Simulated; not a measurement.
## GaN with Al: from mixing energies to a miscibility estimate

These are results of DFT r2SCAN, scalar-relativistic, plane waves, PAW, not measurements. (500 eV cutoff, 6×6×6 k-mesh, Gaussian smearing of 0.02 eV, no spin polarisation)

Starting point, cell and atoms relaxed:

```yaml
crystal:
  lattice:
    - [0.00000, 0.00000, -5.18358]
    - [-3.18310, 5.51329, 0.00000]
    - [6.36619, 0.00000, 0.00000]
  atoms:
    - { symbol: Ga, position: [0.50089, 0.16667, 0.33333] }
    - { symbol: Ga, position: [0.50089, 0.66667, 0.33333] }
    - { symbol: Ga, position: [0.50089, 0.16667, 0.83333] }
    - { symbol: Ga, position: [0.50089, 0.66667, 0.83333] }
    - { symbol: Ga, position: [0.00089, 0.33333, 0.16667] }
    - { symbol: Ga, position: [0.00089, 0.83333, 0.16667] }
    - { symbol: Ga, position: [0.00089, 0.33333, 0.66667] }
    - { symbol: Ga, position: [0.00089, 0.83333, 0.66667] }
    - { symbol: N, position: [0.12411, 0.16667, 0.33333] }
    - { symbol: N, position: [0.12411, 0.66667, 0.33333] }
    - { symbol: N, position: [0.12411, 0.16667, 0.83333] }
    - { symbol: N, position: [0.12411, 0.66667, 0.83333] }
    - { symbol: N, position: [0.62411, 0.33333, 0.16667] }
    - { symbol: N, position: [0.62411, 0.83333, 0.16667] }
    - { symbol: N, position: [0.62411, 0.33333, 0.66667] }
    - { symbol: N, position: [0.62411, 0.83333, 0.66667] }
```

Al takes some of the 8 Ga sites (atoms counted from 1 above); cell and atoms relax within the symmetry of each ordered start. Mixing energies are taken at zero smearing, per mixed site, over the two end members in this structure (P6_3mc (186); 11.37 and 10.40 Å³/atom), which needn't be the usual structure of either.

The lowest cell of each fraction:

```json
{"x(Al)": "0.250", "sites with Al": "4 6", "ΔH (meV/site)": "5.8"}
{"x(Al)": "0.500", "sites with Al": "2 4 7 8", "ΔH (meV/site)": "7.4"}
{"x(Al)": "0.750", "sites with Al": "1 2 3 6 7 8", "ΔH (meV/site)": "4.6"}
{"x(Al)": "0.875", "sites with Al": "1 2 4 5 6 7 8", "ΔH (meV/site)": "4.1"}
```

**Question.** Read these as a regular solution, ΔH = Ω x(1 − x). What Ω does each fraction give, and does one Ω describe them?

**Answer.**
```
x(Al) x(1 − x)  Ω (meV) ideal entropy (k_B/site)
0.250    0.1875       31                     0.562
0.500    0.2500       30                     0.693
0.750    0.1875       24                     0.562
0.875    0.1094       37                     0.377
```

A least-squares fit gives Ω = 29 meV. The values spread by 13 meV, so the parabola is a rough summary: ordered cells differ in their arrangement as well as their fraction, and the curve can be lopsided.

**Question.** What does that say about mixing at finite temperature?

**Answer.** Ω > 0 means a miscibility gap at low temperature. With ideal entropy the free energy Ωx(1 − x) + k_BT[x ln x + (1 − x) ln(1 − x)] loses its double well at T_c = Ω/2k_B = 170 K. At 1000 K the spinodal, x(1 − x) = k_BT/2Ω, has no solution, so the solution is stable at all fractions. The end members differ by 2.9 % in mean lattice spacing, so size alone isn't the obvious source of Ω. The estimate takes small ordered cells for a random alloy and leaves out vibrations, short-range order, melting and other structures, so it gives a scale, not a phase diagram.

**Question.** The gaps are 2.35 eV at x = 0, 4.88 eV at x = 1 and 2.92 eV at 0.250, 3.53 eV at 0.500, 4.15 eV at 0.750, 4.49 eV at 0.875. What bowing parameter b in E_g = (1 − x)E_0 + xE_1 − b x(1 − x) follows?

**Answer.** b = 0.31 eV at x = 0.250, b = 0.33 eV at x = 0.500, b = 0.50 eV at x = 0.750, b = 0.66 eV at x = 0.875. One b doesn't fit: b itself varies with x where the atoms that mix differ much, the ordering differs from cell to cell, and the band edges can pass to another valley along the series. Gaps are generalised Kohn–Sham gaps, read on the k-mesh where the zone wasn't searched.

Cost: 7 runs of about 40 core-minutes in all, on Arm Neoverse V2 (shared hosts).